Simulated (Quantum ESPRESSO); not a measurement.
Runs of Quantum ESPRESSO 7.5 on YN. The structure is cubic, space group Fm-3m (No. 225). Conventional cell: a = 4.877 Å, b = 4.877 Å, c = 4.877 Å, α = 90.00°, β = 90.00°, γ = 90.00°. Y (site symmetry m-3m) has 6 N at 2.44 Å as nearest neighbours. N (site symmetry m-3m) is surrounded by 6 Y at 2.44 Å. 

| task | level | potentials or basis | spin | cell | k mesh | cutoff (eV) | smearing | mixing beta | nosym | noinv | dos occupations | other keys | gap on the mesh (eV) | pressure (GPa) |
| --- | --- | --- | --- | --- | --- | --- | --- | --- | --- | --- | --- | --- | --- | --- |
| real-space fields | vdW-DF-cx | SPMS 1.0 PBE | off | as given | 9 × 9 × 9 | 952 | fixed | 0.5 | - | - | - | - | 0.18 | - |
| optical spectrum | N12 | PseudoDojo 0.5 SR PBE stringent | collinear, ferromagnetic start | as given | 6 × 6 × 6 | 1143 | fermi-dirac 0.05 eV | 0.3 | yes | yes | - | - | 0.05 | -1.5 |
| band structure | PBEsol+D3(BJ) | GBRV 1.5 LDA | off | as given | 9 × 9 × 9 | 612 | gaussian 0.01 eV | 0.05 | - | - | - | smearing = gaussian; width = 0.01; mixing_beta = 0.05 | (a) | -6.2 |
| projected density of states | EV93 | SSSP 1.3 efficiency PBE | off | volume scaled by 1.08 | 9 × 9 × 9 | 816 | cold 0.2 eV | 0.5 | - | - | tetrahedra_opt | - | 0.90 | (b) |

Question: Fill in the values left out.

Answer: (a) 0.19; (b) 10.5.

Caveats: the potentials were made for another functional, which shifts forces and pressure; an odd mesh through Γ misses points on the zone boundary, where band edges often lie (some runs); the program leaves the non-local potential out of the optical matrix elements, which shifts intensities by tens of percent (some runs); spectra need much finer meshes, so this one isn't converged (some runs); independent-particle spectra lack excitons (some runs); the potentials were made for a functional far from this one (some runs); this smearing can shift energies of a crystal with a gap (some runs).

A k mesh can miss the band edges, and the runs leave out spin-orbit coupling on Y.

Runs at the PBE level aren't shown here.

Time and hardware: 4 timed runs behind this (inputs of 2 atoms) needed 17 s to 5.8 min of wall time each, on one thread of Intel Xeon Platinum 8581C (Emerald Rapids). Of these: PBEsol+D3(BJ) band structure, 17 s. The hosts were shared, so the times are rough.
